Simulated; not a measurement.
The cell is COD entry 1523115, as deposited and not checked against the literature; nothing was relaxed.

ScGa3: DFT, PBE, all-electron PAW with datasets made for the crystal, scalar-relativistic.

Command: `dft run input.yaml --threads 1 --pin off --max-ram 3072MiB --backend cpu --events-out ev --progress --plain --runs-dir out` The run took 30 s on 1 thread of Intel(R) Xeon(R) Platinum 8375C CPU @ 2.90GHz (Ice Lake), with other jobs on the host, peak memory 0.57 GiB.

```yaml
crystal:
  lattice:
    - [4.095, 0.0, 0.0]
    - [0.0, 4.095, 0.0]
    - [0.0, 0.0, 4.095]
  atoms:
    - { symbol: Sc, position: [0.0, 0.0, 0.0] }
    - { symbol: Ga, position: [0.0, 0.5, 0.5] }
    - { symbol: Ga, position: [0.5, 0.0, 0.5] }
    - { symbol: Ga, position: [0.5, 0.5, 0.0] }
kpoints:
  mp_grid: { grid: [9, 9, 9] }
  band_path:
    path:
      - [0.0, 0.0, 0.0]
      - [0.0, 0.5, 0.0]
      - [0.5, 0.5, 0.0]
      - [0.0, 0.0, 0.0]
      - [0.5, 0.5, 0.5]
      - [0.0, 0.5, 0.0]
      - [0.5, 0.5, 0.5]
      - [0.5, 0.5, 0.0]
    npoints: 8
scf:
  occupations: { method: fermi_dirac, width: 0.05 }
hamiltonian:
  xc: pbe
  pseudopotentials: { kind: all_electron, datasets: crystal }
output:
  forces: true
  stress: true
  eigenvalues: true
  efg: { contact_densities: true }
```

Output:

```
hamiltonian.pseudopotentials.datasets: crystal makes datasets for this crystal and solves the spheres of its atoms anew in each pass: cutoff 240.0 eV, the density's 960.0 eV; for an error of 0.50 meV an atom under PBE, 2.0 meV for the cell; an energy difference from a run of another recipe may be off by several times the error for the cell, under r2SCAN by more, where some 0.1 meV an atom stays at smaller errors; Sc in spheres of 1.376 Å, 11 of its electrons in bands; Ga in spheres of 1.376 Å, 13 of its electrons in bands
Engine: dft
Pseudopotentials: kind: all_electron
Pseudopotential: Sc, paw, valence charge 11, recommended cutoff 240 eV (normal), Koelling and Harmon's equation, gaussian nucleus
Pseudopotential: Ga, paw, valence charge 13, recommended cutoff 240 eV (normal), Koelling and Harmon's equation, gaussian nucleus
Functional definition: PBE
  parameter kappa = 0.804
  parameter beta = 0.06672455060314922
  exchange = pbe_x(kappa = kappa, mu = beta*pi^2/3)
  correlation = pbe_c(beta = beta)
Crystal: 4 atoms, lattice volume = 68.669 Å³
Basis set: ecut = 240 eV, 587 PW (Γ), exchange–correlation on 48×48×48 points (8 copies of the dense FFT grid, shifted against one another)
Bands: 30, of which v1, the nominal top of the filled ones, is band 25 counted from 1 (24 counted from 0)
Symmetry: 48 space group operations
Space group: Pm-3m (ITA 221), of the structure as read, at distance tolerance 4.1e-5 Å
k-points: 35 of 729
Non-local potential: Sc, projectors of the file, l = 0: 3, l = 1: 2, l = 2: 2
Non-local potential: Ga, projectors of the file, l = 0: 1, l = 1: 1, l = 2: 2
PAW form: soft (Blöchl's): semilocal exchange-correlation on the pseudo side does not see the compensation charge
PAW one-centre angular grid: Sc, 590 points (default); XC on its mesh's 1957 points in the sphere
PAW one-centre angular grid: Ga, 590 points (default); XC on its mesh's 1917 points in the sphere
Initial density: superposition of atomic densities (neutral atoms: chi_scale 0, normalization atom)
Initial wavefunctions: pseudopotential atomic-orbital guess
Functional: x = pbe(κ = 0.804, μ = 0.2195149727645171), c = pbe(β = 0.06672455060314922)
iter 1 solved again at ethr=1.26e-3 eV; its pass at ethr=1.00e-1 eV (dr2=6.28e-1 eV) is discarded
SCF iter   1: F=—  HF=-179497.156719 eV  |F-HF|=—  |Δ(HF+E_count)|=         —  Δρ=2.56e-2  dr2=6.76e-1  ethr=1.26e-3  ⟨swp⟩=3.3  Hψ=5179  notcnv=0
preconditioner: auto → Kerker (q_TF=auto, 2.588 Å⁻¹)  [metal: Δε(μ)=0.033 eV  Ē_g=15.254 eV  σ=0.050 eV  W_gap=0.16  n_scr=18 (ndim 8)  ℏωp=31.0 eV  f_vac=0.000  D(μ)=1.33/eV (n_scr^D=6)]
SCF iter   2: F=—  HF=-179497.110683 eV  |F-HF|=—  |Δ(HF+E_count)|=   4.60e-2  Δρ=1.67e-2  dr2=2.95e-1  ethr=1.26e-3  ⟨swp⟩=2.1  Hψ=2103  notcnv=0  defer=2
SCF iter   3: F=—  HF=-179497.101381 eV  |F-HF|=—  |Δ(HF+E_count)|=   9.30e-3  Δρ=6.43e-3  dr2=4.75e-2  ethr=5.91e-4  ⟨swp⟩=3.3  Hψ=2319  notcnv=0  defer=1
SCF iter   4: F=—  HF=-179497.085632 eV  |F-HF|=—  |Δ(HF+E_count)|=   1.57e-2  Δρ=3.32e-3  dr2=1.16e-2  ethr=9.51e-5  ⟨swp⟩=3.3  Hψ=2688  notcnv=0  defer=1
iter 5 solved again at ethr=1.86e-6 eV; its pass at ethr=2.32e-5 eV (dr2=9.32e-4 eV) is discarded
SCF iter   5: F=—  HF=-179497.081049 eV  |F-HF|=—  |Δ(HF+E_count)|=   4.58e-3  Δρ=8.01e-4  dr2=8.72e-4  ethr=1.86e-6  ⟨swp⟩=2.6  Hψ=4599  notcnv=0  defer=2
SCF iter   6: F=—  HF=-179497.080941 eV  |F-HF|=—  |Δ(HF+E_count)|=   1.08e-4  Δρ=2.73e-4  dr2=1.20e-4  ethr=1.74e-6  ⟨swp⟩=3.1  Hψ=2172  notcnv=0  defer=1
SCF iter   7: F=—  HF=-179497.080928 eV  |F-HF|=—  |Δ(HF+E_count)|=   1.31e-5  Δρ=1.82e-4  dr2=4.46e-5  ethr=2.41e-7  ⟨swp⟩=3.2  Hψ=2560  notcnv=0
SCF iter   8: F=—  HF=-179497.080919 eV  |F-HF|=—  |Δ(HF+E_count)|=   8.59e-6  Δρ=7.20e-5  dr2=3.57e-6  ethr=8.93e-8  ⟨swp⟩=4.0  Hψ=2254  notcnv=0
SCF iter   9: F=—  HF=-179497.080920 eV  |F-HF|=—  |Δ(HF+E_count)|=   5.30e-7  Δρ=4.65e-5  dr2=1.95e-6  ethr=7.14e-9  ⟨swp⟩=3.0  Hψ=1998  notcnv=0
SCF iter  10: F=-179497.080919 eV  HF=-179497.080919 eV  |F-HF|=5.76e-8  |Δ(HF+E_count)|=   2.53e-7  Δρ=7.49e-6  dr2=5.21e-8  ethr=3.89e-9  ⟨swp⟩=3.7  Hψ=2123  notcnv=0
SCF 1 converged in 10 iterations: F = -179497.080923 eV  dr2 = 5.21e-8
  Residual-converged pass: ⟨swp⟩=4.2  Hψ=2934  notcnv=0  max |occ|·‖R‖ = 6.5e-6 eV (tolerance 6.7e-6 eV)  dr2=4.62e-8  dr2_onsite=5.05e-8  max |Δocc| = 2.1e-9
  greatest PAW one-centre occupation: 0.998 electrons in one spin orbital (limit 2), on the Sc atom at site 0 (counted from 0), in its partial waves of l = 0
NSCF: frozen V_eff on 57 k-points
SCF converged after 10 iterations
Free energy (F): -179497.080923 eV
Harris-Foulkes:  -179497.080923 eV  (|F-HF|=5.76e-8)
Internal energy: -179497.070840 eV  (E = F + TS)
E sigma→0 (E₀):  -179497.075881 eV
Entropy (-TS):   -0.010084 eV (-2.521 meV/atom)
Past the cutoff: the bands carry plane waves up to 1.75 times it, of which those up to 1.5 times it add -0.000282 eV an atom, each by itself; the spheres take 0.000289 eV an atom off the energy for waves past 1.75 times it
By the cutoff:   a pressure is off by up to 0.007 GPa (1.2 times the spheres' own share and the shells' term, over an atom's volume, and 0.004 GPa: a bound that held against runs at twice the plane waves)
Past the cutoffs: a stress includes 0.0015 GPa for waves and charges beyond them, in addition to the slope of what the spheres take
In the spheres:  the bands' charges fall short by 2.2e-6 e at most (sound up to 1e-3)
Fermi energy:    13.705128 eV
--- Per-component energies (eV) ---
  The terms above E_closure are by the made datasets' own strengths, without shells solved beside the bands.
--- Forces (eV/Å), atoms counted from 1 ---
  atom   1  Sc    -0.00000000     0.00000000     0.00000000
  atom   2  Ga     0.00000000    -0.00000000     0.00000000
  atom   3  Ga     0.00000000    -0.00000000     0.00000000
  atom   4  Ga    -0.00000000     0.00000000     0.00000000
  max |Σ_I F_I| component: 1.34e-29 eV/Å
--- Stress (GPa, compression-positive) ---
        1.596016       0.000000      -0.000000
        0.000000       1.596016       0.000000
       -0.000000       0.000000       1.596016
  P = ⅓ Tr σ = 1.5960 GPa (15.960 kbar)
--- PAW observables at the nuclei: V_zz in 10²¹ V/m², potentials from the cell's mean, atoms counted from 1 ---
  atom   1  Sc V_zz =    -0.000000   η = 0.0000   by run symmetry: forbidden
            electrostatic potential = -2372.342440 V   contact ρ = 48599.794820 e/Å³
  atom   2  Ga V_zz =    +6.403065   η = 0.0000   by run symmetry: allowed
            electrostatic potential = -4134.964037 V   contact ρ = 187500.062649 e/Å³
  atom   3  Ga V_zz =    +6.403065   η = 0.0000   by run symmetry: allowed
            electrostatic potential = -4134.964037 V   contact ρ = 187500.062648 e/Å³
  atom   4  Ga V_zz =    +6.403065   η = 0.0000   by run symmetry: allowed
            electrostatic potential = -4134.964037 V   contact ρ = 187500.062647 e/Å³
--- Band table (eV; the first three rows and the last of 35) ---
  k-point 0: bands = ["-35.6458", "-14.3215", "-14.3215", "-14.3215", "-1.4142", "-1.3900", "-1.3900", "-1.3900", "-1.2602", "-1.2602", "-1.1238", "-1.1238", "-1.1238", "-1.0612", "-1.0612", "-0.9475", "-0.9352", "-0.9352", "-0.9352", "2.7584", "10.5320", "10.5320", "11.7376", "11.7376", "11.7376", "15.4094", "15.4094"]
  k-point 1: bands = ["-35.6457", "-14.3253", "-14.3214", "-14.3214", "-1.4037", "-1.3869", "-1.3783", "-1.3783", "-1.2566", "-1.2505", "-1.1267", "-1.1229", "-1.1229", "-1.0682", "-1.0610", "-0.9541", "-0.9499", "-0.9499", "-0.9351", "2.8728", "9.5988", "10.6270", "11.7766", "11.7766", "12.4794", "15.3146", "15.3146"]
  k-point 2: bands = ["-35.6453", "-14.3348", "-14.3211", "-14.3211", "-1.3786", "-1.3747", "-1.3443", "-1.3443", "-1.2471", "-1.2238", "-1.1343", "-1.1211", "-1.1211", "-1.0891", "-1.0606", "-0.9910", "-0.9910", "-0.9728", "-0.9351", "3.2130", "8.2288", "10.9133", "11.8721", "11.8721", "13.4157", "15.1531", "15.1531"]
  k-point 34: bands = ["-35.6425", "-14.3431", "-14.3428", "-14.3428", "-1.3156", "-1.3060", "-1.3060", "-1.2999", "-1.2331", "-1.2331", "-1.2245", "-1.1262", "-1.1165", "-1.1165", "-1.0831", "-1.0831", "-0.9646", "-0.9646", "-0.9547", "7.4516", "8.0583", "8.0583", "9.6404", "10.7371", "10.7371", "10.7750", "16.2179"]
```
